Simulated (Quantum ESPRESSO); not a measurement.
# ZnSe (P1) in Quantum ESPRESSO: reference runs

How does ZnSe come out in PBE? The cell is run as given.

Everything below comes from runs of Quantum ESPRESSO 7.5. Logs are shortened: lines on timing, memory, paths and dates and some standing lists are left out, and cuts for length are marked.

**1. Starting point**

The typed cell holds 4 atoms: a = 4.008 Å, b = 4.008 Å, c = 5.668 Å, α = 90.00°, β = 90.00°, γ = 90.00°.

**2. Single point, PBE**

The input, pw.in:

```
&CONTROL
  calculation = 'scf'
  prefix = 'pwscf'
  outdir = './tmp'
  pseudo_dir = './pseudo'
  tprnfor = .true.
  tstress = .true.
  disk_io = 'nowf'
/
&SYSTEM
  ibrav = 0
  nat = 4
  ntyp = 2
  ecutwfc = 55
  ecutrho = 440
  nbnd = 36
  occupations = 'smearing'
  smearing = 'fd'
  degauss = 0.00367493
/
&ELECTRONS
  conv_thr = 8d-10
  electron_maxstep = 120
  mixing_beta = 0.5
/
ATOMIC_SPECIES
Zn    65.3800 Zn_pbe_v1.uspp.F.UPF
Se    78.9710 Se_pbe_v1.uspp.F.UPF
CELL_PARAMETERS angstrom
   0.0000000000   -2.8338000000   -2.8338000000
   0.0000000000    2.8338000000   -2.8338000000
   5.6676000000    0.0000000000    0.0000000000
ATOMIC_POSITIONS crystal
Zn     0.4716964200    0.4762003100    0.5202660300
Zn     0.9716964200    0.9762003100    0.0202660300
Se     0.0849107300    0.5713990800    0.1892019200
Se     0.4716964200    0.9762003100    0.7702660300
K_POINTS automatic
7 7 5 0 0 0
```

Potentials or basis: SSSP 1.3 efficiency PBE.

Run with:

```sh
$ OMP_NUM_THREADS=1 pw.x -in pw.in > pw.out
```

pw.out:

```text
This program is part of the open-source Quantum ESPRESSO suite
     for quantum simulation of materials; please cite
[... 6 lines left out ...]
     --------------------
     sticks:   dense  smooth     PW     G-vecs:    dense   smooth      PW
     Sum        2009     997    293                95791    33807    5271

     Using Slab Decomposition

     bravais-lattice index     =            0
     lattice parameter (alat)  =       7.5733  a.u.
     unit-cell volume          =     614.2769 (a.u.)^3
     number of atoms/cell      =            4
     number of atomic types    =            2
     number of electrons       =        52.00
     number of Kohn-Sham states=           36
     kinetic-energy cutoff     =      55.0000  Ry
     charge density cutoff     =     440.0000  Ry
     scf convergence threshold =      8.0E-10
     mixing beta               =       0.5000
     number of iterations used =            8  plain     mixing
     Exchange-correlation= SLA  PW   PBE  PBE
                           (   1   4   3   4   0   0   0)

     celldm(1)=   7.573263  celldm(2)=   0.000000  celldm(3)=   0.000000
     celldm(4)=   0.000000  celldm(5)=   0.000000  celldm(6)=   0.000000

     crystal axes: (cart. coord. in units of alat)
               a(1) = (   0.000000  -0.707107  -0.707107 )
               a(2) = (   0.000000   0.707107  -0.707107 )
               a(3) = (   1.414214   0.000000   0.000000 )

     reciprocal axes: (cart. coord. in units 2 pi/alat)
               b(1) = (  0.000000 -0.707107 -0.707107 )
               b(2) = (  0.000000  0.707107 -0.707107 )
               b(3) = (  0.707107  0.000000  0.000000 )

     PseudoPot. # 1 for Zn read from file:
     Zn_pbe_v1.uspp.F.UPF
     Pseudo is Ultrasoft, Zval = 20.0
     Generated by new atomic code, or converted to UPF format
     Using radial grid of  943 points,  6 beta functions with:
                l(1) =   0
                l(2) =   0
                l(3) =   1
                l(4) =   1
                l(5) =   2
                l(6) =   2
     Q(r) pseudized with  8 coefficients,  rinner =    1.100   1.100   1.100
                                                       1.100   1.100

     PseudoPot. # 2 for Se read from file:
     Se_pbe_v1.uspp.F.UPF
     Pseudo is Ultrasoft + core correction, Zval =  6.0
     Generated by new atomic code, or converted to UPF format
     Using radial grid of  877 points,  6 beta functions with:
                l(1) =   0
                l(2) =   0
                l(3) =   1
                l(4) =   1
                l(5) =   2
                l(6) =   2
     Q(r) pseudized with  8 coefficients,  rinner =    1.300   1.300   1.300
                                                       1.300   1.300

     atomic species   valence    mass     pseudopotential
     Zn               20.00    65.38000     Zn( 1.00)
     Se                6.00    78.97100     Se( 1.00)

     No symmetry found

   Cartesian axes

     site n.     atom                  positions (alat units)
         1        Zn     tau(   1) = (   0.7357673   0.0031847  -0.6702642  )
         2        Zn     tau(   2) = (   0.0286605   0.0031847  -1.3773710  )
         3        Se     tau(   3) = (   0.2675719   0.3439992  -0.4640811  )
         4        Se     tau(   4) = (   1.0893207   0.3567381  -1.0238176  )

     number of k points=   123  Fermi-Dirac smearing, width (Ry)=  0.0037

     Number of k-points >= 100: set verbosity='high' to print them.

     Dense  grid:    95791 G-vectors     FFT dimensions: (  54,  54,  72)

     Smooth grid:    33807 G-vectors     FFT dimensions: (  36,  36,  54)

     Initial potential from superposition of free atoms

     starting charge      51.9996, renormalised to      52.0000
     Starting wfcs are   34 randomized atomic wfcs +    2 random wfcs

     Self-consistent Calculation

     iteration #  1     ecut=    55.00 Ry     beta= 0.50
     Davidson diagonalization with overlap
     ethr =  1.00E-02,  avg # of iterations =  4.8

     Threshold (ethr) on eigenvalues was too large:
     Diagonalizing with lowered threshold

     Davidson diagonalization with overlap
     ethr =  3.94E-04,  avg # of iterations =  1.6

     total energy              =   -1010.29196932 Ry
     estimated scf accuracy    <       0.20305136 Ry

     iteration #  2     ecut=    55.00 Ry     beta= 0.50
     Davidson diagonalization with overlap
     ethr =  3.90E-04,  avg # of iterations =  2.1

     total energy              =   -1010.34213706 Ry
     estimated scf accuracy    <       0.05503670 Ry

     iteration #  3     ecut=    55.00 Ry     beta= 0.50
     Davidson diagonalization with overlap
     ethr =  1.06E-04,  avg # of iterations =  2.3

     total energy              =   -1010.35307270 Ry
     estimated scf accuracy    <       0.00307370 Ry

     iteration #  4     ecut=    55.00 Ry     beta= 0.50
     Davidson diagonalization with overlap
     ethr =  5.91E-06,  avg # of iterations =  5.4

     total energy              =   -1010.35327801 Ry
     estimated scf accuracy    <       0.00045961 Ry

     iteration #  5     ecut=    55.00 Ry     beta= 0.50
     Davidson diagonalization with overlap
     ethr =  8.84E-07,  avg # of iterations =  4.5

     total energy              =   -1010.35333937 Ry
     estimated scf accuracy    <       0.00005112 Ry

     iteration #  6     ecut=    55.00 Ry     beta= 0.50
     Davidson diagonalization with overlap
     ethr =  9.83E-08,  avg # of iterations =  2.9

     total energy              =   -1010.35335539 Ry
     estimated scf accuracy    <       0.00000357 Ry

     iteration #  7     ecut=    55.00 Ry     beta= 0.50
     Davidson diagonalization with overlap
     ethr =  6.86E-09,  avg # of iterations =  2.7

     total energy              =   -1010.35335654 Ry
     estimated scf accuracy    <       0.00000049 Ry

     iteration #  8     ecut=    55.00 Ry     beta= 0.50
     Davidson diagonalization with overlap
     ethr =  9.48E-10,  avg # of iterations =  2.6

     total energy              =   -1010.35335669 Ry
     estimated scf accuracy    <       0.00000004 Ry

     iteration #  9     ecut=    55.00 Ry     beta= 0.50
     Davidson diagonalization with overlap
     ethr =  6.85E-11,  avg # of iterations =  4.2

     total energy              =   -1010.35335670 Ry
     estimated scf accuracy    <          2.5E-09 Ry

     iteration # 10     ecut=    55.00 Ry     beta= 0.50
     Davidson diagonalization with overlap
     ethr =  4.78E-12,  avg # of iterations =  4.4

     End of self-consistent calculation

     Number of k-points >= 100: set verbosity='high' to print the bands.

     the Fermi energy is     7.1426 ev

!    total energy              =   -1010.35335671 Ry
     estimated scf accuracy    <          3.7E-10 Ry
     smearing contrib. (-TS)   =      -0.00000018 Ry
     internal energy E=F+TS    =   -1010.35335652 Ry

     The total energy is F=E-TS. E is the sum of the following terms:
     one-electron contribution =    -945.48475727 Ry
     hartree contribution      =     484.96900262 Ry
     xc contribution           =    -143.99834416 Ry
     ewald contribution        =    -405.83925771 Ry

     convergence has been achieved in  10 iterations

     Forces acting on atoms (cartesian axes, Ry/au):

     atom    1 type  1   force =    -0.01222505   -0.00484578   -0.01004748
     atom    2 type  1   force =    -0.14904515    0.25819199   -0.14429620
     atom    3 type  2   force =     0.21026097   -0.25412009    0.19201295
     atom    4 type  2   force =    -0.04899078    0.00077388   -0.03766927

     Total force =     0.509361     Total SCF correction =     0.000081

     Computing stress (Cartesian axis) and pressure

          total   stress  (Ry/bohr**3)                   (kbar)     P=      109.80
   0.00061921  -0.00067602   0.00049221           91.09      -99.45       72.41
  -0.00067602   0.00117337  -0.00055906          -99.45      172.61      -82.24
   0.00049221  -0.00055906   0.00044662           72.41      -82.24       65.70

=------------------------------------------------------------------------------=
   JOB DONE.
=------------------------------------------------------------------------------=
```

Run time: 2.2 min. Hardware: 1 thread of AMD EPYC 9R45 (Zen 5), shared host; peak memory 0.65 GiB.

Results:

```
Free energy            : -13746.5577 eV
Pressure               : 11.0 GPa
Largest force          : 9.813 eV/Å
Band gap on the k mesh : 0.85 eV, direct
```

Forces on the atoms (eV/Å):
```
Zn  -0.314 -0.125 -0.258
Zn  -3.832  6.638 -3.710
Se   5.406 -6.534  4.937
Se  -1.260  0.020 -0.969
```

Stress tensor (GPa, compression positive):
```
 9.11 -9.94  7.24
-9.94 17.26 -8.22
 7.24 -8.22  6.57
```

Levels at points of the mesh, in eV from the valence-band top:
| k point | band 22 | band 23 | band 24 | band 25 | band 26 | band 27 | band 28 | band 29 | band 30 | band 31 |
| --- | --- | --- | --- | --- | --- | --- | --- | --- | --- | --- |
| (0.00, 0.00, 0.00) | -2.59 | -2.40 | -0.86 | -0.60 | 0.00 | 0.85 | 2.76 | 3.51 | 5.18 | 5.63 |

Caveat: forces of over 1 eV/Å show positions far from the minimum, so gaps and moduli don't describe the material at rest. Expect the measured gap to be larger: semilocal functionals such as PBE lack the derivative discontinuity.
